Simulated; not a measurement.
The system is TiSi.

```
Ti Si
1.0
     3.79895    0.00000    0.00000
     0.00000    1.80670    2.13948
     0.00000   -1.80670    2.13948
Ti Si
1 1
Direct
  0.00000 0.04484 0.04484
  0.50000 0.55666 0.55666
```

The cell comes from a database or a generator and needn't be the stable form of this composition.

Base run:

| Property | Result |
| --- | --- |
| Program | unnamed code |
| Functional | PBEsol |
| Potentials or basis | all-electron LAPW, scalar-relativistic |
| Cutoff | 237 eV (chosen from the basis error) |
| Basis error allowed | 0.001 eV/atom |
| k mesh | 7 × 10 × 10 |
| Occupations | fermi-dirac, width 0.05 eV |
| Spin | no spin polarisation |
| Hubbard terms | Ti d U = 8 eV |

Its results: band gap on the k mesh none (metal or under the smearing width); pressure 18.0 GPa; largest force 0.121 eV/Å.

Problem. The run is repeated on the same cell with these changes: hubbard terms from Ti d U = 8 eV to none. What comes out?

Solution. Band gap on the k mesh none (metal or under the smearing width); pressure -4.5 GPa; largest force 0.042 eV/Å.

Caveats: U is the effective U less J, on atomic orbitals that reach past the spheres (some runs); U without spin polarisation on a metal has little footing (some runs); the U is typed as a test and isn't derived for this compound (some runs).

Cost: of two timed runs behind this (inputs of 2 atoms), the shorter took 43 s of wall time and the longer 79 s, on one thread of Intel Xeon at 2.5 GHz (Skylake/Cascade Lake). Launch command: `dft run input.yaml --threads 1 --pin off --max-ram 3072MiB --backend cpu --events-out ev --progress --plain --runs-dir out`. The hosts were shared, so the times are rough. The program was a development build.
